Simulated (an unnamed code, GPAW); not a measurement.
GeF4: GLLB-SC, run from Python

These are simulated results from GPAW 26.7.0, not measurements. The cell began as a measured structure and was relaxed with r2SCAN+rVV10 in plane waves (unnamed code). All runs are without spin polarisation.

The symmetry is I-43m (No. 217, cubic); conventional cell a = 5.270 Å, 14.63 Å³ an atom. Around Ge lie 4 F at 1.69 Å; around F lie 1 Ge at 1.69 Å.

GLLB-SC is a model potential. Its fundamental gap is the Kohn-Sham gap plus a derivative discontinuity, which the script evaluates at the band edges among the listed k points. Its total energy isn't variational and serves nothing here.

Input script:

```python
import json
from ase import Atoms
from gpaw import GPAW, PW, FermiDirac

atoms = Atoms(['Ge', 'F', 'F', 'F', 'F'],
              cell=[[-2.63488894, 2.63488894, 2.63488894], [2.63488894, -2.63488894, 2.63488894], [2.63488894, 2.63488894, -2.63488894]],
              scaled_positions=[[0.0, 0.0, 0.0], [0.370515154, 0.370515154, 0.370515154], [0.629484846, 0.0, 0.0], [0.0, 0.0, 0.629484846], [0.0, 0.629484846, 0.0]],
              pbc=True)
calc = GPAW(mode=PW(400), xc='GLLBSC', kpts={'size': (4, 4, 4), 'gamma': True},
            occupations=FermiDirac(0.02), maxiter=100, legacy_gpaw=True, txt='gpaw.txt')
atoms.calc = calc
res = {'energy': atoms.get_potential_energy(force_consistent=True)}
res['electrons'] = calc.get_number_of_electrons()
res['k'] = calc.get_ibz_k_points().tolist()
res['levels'] = [calc.get_eigenvalues(kpt=i).tolist() for i in range(len(res['k']))]
points = [[0.0, 0.0, 0.0], [0.5, -0.5, 0.5], [0.0, 0.0, 0.5], [0.25, 0.25, 0.25]]
bands = calc.fixed_density(kpts=points, symmetry='off', nbands=round(res['electrons']) // 2 + 6, convergence={'bands': -2}, txt='bands.txt')
res['points'] = [bands.get_eigenvalues(kpt=i).tolist() for i in range(len(points))]
homo, lumo = bands.get_homo_lumo()
potential = calc.hamiltonian.xc.response.calculate_discontinuity_potential(homo, lumo)
res['discontinuity'] = bands.hamiltonian.xc.response.calculate_discontinuity(potential)
json.dump(res, open('results.json', 'w'))
print('free energy (eV):', round(res['energy'], 5))
```

Command: `python run.py`.

The log gpaw.txt, trimmed of paths, versions and times, then the last line on the terminal. An iter line gives the energy in eV and the logarithms of the changes of orbitals (plane waves alone) and density (c: converged):

```
___ ___ ___ _ _ _
 |   |   |_  | | | |

 | | | | | . | | | |

 |__ |  _|___|_____|  26.7.0
 |___|_|

Input parameters:
  kpts: {gamma: True,
         size: (4, 4, 4)}
  maxiter: 100
  mode: {ecut: 400.0,
         name: pw}
  occupations: {fixmagmom: False,
                name: fermi-dirac,
                width: 0.02}
  xc: GLLBSC

System changes: positions, numbers, cell, pbc, initial_charges, initial_magmoms

Initialize ...

species:
  Ge:
    name:    Germanium
    Z:       32.0
    valence: 4
    core:    28
    charge:  0.0  # [|e|]
    compensation charges:
      type: gauss
      rc: 0.32  # [Å]
      lmax: 2
    cutoffs:
      filter: 1.77  # [Å]
      core: 3.42  # [Å]
    projectors
    | kind |    occ | energy [eV] | rcut [Å] |

    |------|--------|-------------|----------|

    |   4s |  2.000 |     -13.001 |    1.005 |

    |   4p |  2.000 |      -5.408 |    1.005 |

    |    s |        |      14.211 |    1.005 |

    |    p |        |      21.803 |    1.005 |

    |    d |        |       0.000 |    1.005 |

    Using partial waves for Ge as LCAO basis

  F:
    name:    Fluorine
    Z:       9.0
    valence: 7
    core:    2
    charge:  0.0  # [|e|]
    compensation charges:
      type: gauss
      rc: 0.20  # [Å]
      lmax: 2
    cutoffs:
      filter: 1.14  # [Å]
      core: 0.74  # [Å]
    projectors
    | kind |    occ | energy [eV] | rcut [Å] |

    |------|--------|-------------|----------|

    |   2s |  2.000 |     -36.122 |    0.635 |

    |   2p |  5.000 |     -16.598 |    0.635 |

    |    s |        |      -8.911 |    0.635 |

    |    p |        |      10.613 |    0.635 |

    |    d |        |       0.000 |    0.635 |

    Using partial waves for F as LCAO basis

Reference energy: -67877.402085  # eV

Spin-paired calculation

Convergence criteria:
 Maximum [total energy] change in last 3 cyles: 0.0005 eV / valence electron
 Maximum integral of absolute [dens]ity change: 0.0001 electrons / valence electron
 Maximum integral of absolute [eigenst]ate change: 4e-08 eV^2 / valence electron
 Maximum number of scf [iter]ations: 100
 (Square brackets indicate name in SCF output, whereas a 'c' in
 the SCF output indicates the quantity has converged.)

Symmetries present (total): 24

  ( 1  0  0)  ( 1  0  0)  ( 1  0  0)  ( 1  0  0)  ( 1  0  0)  ( 1  0  0)
  ( 0  1  0)  ( 0  1  0)  ( 0  0  1)  ( 0  0  1)  (-1 -1 -1)  (-1 -1 -1)
  ( 0  0  1)  (-1 -1 -1)  ( 0  1  0)  (-1 -1 -1)  ( 0  1  0)  ( 0  0  1)

  ( 0  1  0)  ( 0  1  0)  ( 0  1  0)  ( 0  1  0)  ( 0  1  0)  ( 0  1  0)
  ( 1  0  0)  ( 1  0  0)  ( 0  0  1)  ( 0  0  1)  (-1 -1 -1)  (-1 -1 -1)
  ( 0  0  1)  (-1 -1 -1)  ( 1  0  0)  (-1 -1 -1)  ( 1  0  0)  ( 0  0  1)

  ( 0  0  1)  ( 0  0  1)  ( 0  0  1)  ( 0  0  1)  ( 0  0  1)  ( 0  0  1)
  ( 1  0  0)  ( 1  0  0)  ( 0  1  0)  ( 0  1  0)  (-1 -1 -1)  (-1 -1 -1)
  ( 0  1  0)  (-1 -1 -1)  ( 1  0  0)  (-1 -1 -1)  ( 1  0  0)  ( 0  1  0)

  (-1 -1 -1)  (-1 -1 -1)  (-1 -1 -1)  (-1 -1 -1)  (-1 -1 -1)  (-1 -1 -1)
  ( 1  0  0)  ( 1  0  0)  ( 0  1  0)  ( 0  1  0)  ( 0  0  1)  ( 0  0  1)
  ( 0  1  0)  ( 0  0  1)  ( 1  0  0)  ( 0  0  1)  ( 1  0  0)  ( 0  1  0)

64 k-points: 4 x 4 x 4 Monkhorst-Pack grid + [1/8,1/8,1/8]
8 k-points in the irreducible part of the Brillouin zone
       k-points in crystal coordinates                weights
   0:     0.00000000    0.00000000    0.00000000          1/64
   1:     0.25000000    0.00000000    0.00000000         12/64
   2:     0.25000000    0.25000000   -0.25000000          6/64
   3:     0.25000000    0.25000000    0.25000000          2/64
   4:     0.50000000    0.25000000    0.25000000         24/64
   5:     0.50000000    0.50000000    0.00000000          6/64
   6:     0.50000000    0.50000000    0.25000000         12/64
   7:     0.50000000    0.50000000    0.50000000          1/64

Wave functions: Plane wave expansion
  Cutoff energy: 400.000 eV
  Number of coefficients (min, max): 1289, 1340
  Pulay-stress correction: 0.000000 eV/Ang^3 (de/decut=0.000000)
  Using FFTW library
  ScaLapack parameters: grid=1x1, blocksize=None
  Wavefunction extrapolation:
    Improved wavefunction reuse through dual PAW basis

Occupation numbers: Fermi-Dirac:
  width: 0.0200  # eV

Eigensolver
   Davidson(niter=2)

Densities:
  Coarse grid: 24*24*24 grid
  Fine grid: 48*48*48 grid
  Total Charge: 0.000000

Density mixing:
  Method: separate
  Backend: msr1
  Linear mixing parameter: 0.05
  old densities: 10
  Width of damping distribution: 1.1
  Damping of long wavelength oscillations: 20

Hamiltonian:
  XC and Coulomb potentials evaluated on a 48*48*48 grid
  Using the GLLBSC Exchange-Correlation functional
  External potential:
    NoExternalPotential

XC parameters: GLLBSC functional being used consists of
  -----------------------------------------------------------------------
  | Weight | Module     | Description                                   |

  -----------------------------------------------------------------------
  |  1.000 | SCREENING  | GGA_X_PBE_SOL with 2 nearest neighbor stencil |

  |  1.000 | RESPONSE   | eps=0.0500 eV                                 |

  |  1.000 | XC         | GGA_C_PBE_SOL with 2 nearest neighbor stencil |

  -----------------------------------------------------------------------

Total number of cores used: 1

Number of atoms: 5
Number of atomic orbitals: 20
Number of bands in calculation: 20
Number of valence electrons: 32
Bands to converge: occupied

... initialized

Initializing position-dependent things.

Density initialized from atomic densities
Creating initial wave functions:
  20 bands from LCAO basis set
Positions:
   0 Ge     0.000000    0.000000    0.000000    ( 0.0000,  0.0000,  0.0000)
   1 F      0.976266    0.976266    0.976266    ( 0.0000,  0.0000,  0.0000)
   2 F     -1.658623    1.658623    1.658623    ( 0.0000,  0.0000,  0.0000)
   3 F      1.658623    1.658623   -1.658623    ( 0.0000,  0.0000,  0.0000)
   4 F      1.658623   -1.658623    1.658623    ( 0.0000,  0.0000,  0.0000)

Unit cell:
           periodic     x           y           z      points  spacing
  1. axis:    yes   -2.634889    2.634889    2.634889    24     0.1553
  2. axis:    yes    2.634889   -2.634889    2.634889    24     0.1553
  3. axis:    yes    2.634889    2.634889   -2.634889    24     0.1553

  Lengths:   4.563762   4.563762   4.563762
  Angles:  109.471221 109.471221 109.471221

Effective grid spacing dv^(1/3) = 0.1743

iter:   1   -27.504449
iter:   2   -26.658019   -1.90  -0.93
iter:   3   -18.172581   -0.44  -0.96
iter:   4   -18.728070   -2.25  -1.42
iter:   5   -19.359091   -1.30  -1.62
iter:   6   -18.593832   -2.35  -1.74
iter:   7   -18.365915   -2.43  -2.41
iter:   8   -18.476214   -3.78  -2.35
iter:   9   -18.540692   -3.69  -2.79
iter:  10   -18.531190   -5.88  -3.52
iter:  11   -18.526260c  -6.06  -3.79
iter:  12   -18.526427c  -7.90c -4.83c

Converged after 12 iterations.

Energy contributions relative to reference atoms: (reference = -67877.402085)

Kinetic:        +11.325401
Potential:       -3.534906
External:        +0.000000
XC:             -27.461349
Entropy (-ST):   -0.000000
Local:           +1.144428
SIC:             +0.000000
--------------------------
Free energy:    -18.526427
Extrapolated:   -18.526427

GLLBSC response reference energy: -7.10463 eV (from HOMO)

Showing only first 2 kpts
 Kpt  Band  Eigenvalues  Occupancy
  0    14     -7.41569    2.00000
  0    15     -7.41562    2.00000
  0    16      0.00010    0.00000
  0    17      8.02249    0.00000

  1    14     -7.37210    2.00000
  1    15     -7.36520    2.00000
  1    16      0.69383    0.00000
  1    17      6.39439    0.00000

Fermi level: -5.64589

Gap: 7.105 eV
Transition (v -> c):
  (s=0, k=7, n=15, [0.50, 0.50, 0.50]) -> (s=0, k=0, n=16, [0.00, 0.00, 0.00])
Direct/indirect transitions are different
Direct gap: 7.416 eV
Transition at: (s=0, k=0, n=15, [0.00, 0.00, 0.00])

free energy (eV): -18.52643
```

The gap in the log is over the mesh alone; results.json adds the listed points. GLLB-SC gives a gap of 9.64 eV (7.104 eV Kohn-Sham over the listed points plus 2.534 eV discontinuity). On the same cell, plane-wave PBE (unnamed code, 8×8×8 k points and the special points) gives a gap of 5.51 eV and r2SCAN a gap of 6.37 eV; on shared hosts these took about 11 and 25 core-seconds on the 5-atom cell. Semilocal gaps usually lie below measured ones.

The runs are scalar-relativistic, without spin-orbit coupling.
